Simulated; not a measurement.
## SbPd: the effect of functional

Crystal: SbPd.

```xyz
4
Lattice="4.0753 0.0000 0.0000 -2.0377 3.5293 0.0000 0.0000 0.0000 5.5910" Properties=species:S:1:pos:R:3 pbc="T T T"
Sb    2.0377    1.1764    4.1932
Sb    0.0000    2.3529    1.3978
Pd    0.0000    0.0000    2.7955
Pd    0.0000    0.0000    0.0000
```

Alike in all runs:

* Program: an electronic-structure code
* Task: band structure
* Potentials or basis: all-electron LAPW, scalar-relativistic
* Cutoff: 250 eV (chosen from the basis error)
* Basis error allowed: 0.002 eV/atom
* k mesh: 8 × 8 × 5
* Occupations: fermi-dirac, width 0.05 eV
* Spin: no spin polarisation

```csv
functional,pressure (GPa)
PBEsol,0.5
LDA,-2.4
r2SCAN,?
```

Q: What does the run with functional r2SCAN give?

A: Pressure 3.2 GPa.

Cost: 3 timed runs behind this (inputs of 4 atoms) needed 21 to 26 s of wall time each, on 2 threads of AMD EPYC 7R13 (Zen 3). The hosts were shared, so the times are rough. The program was a development build.
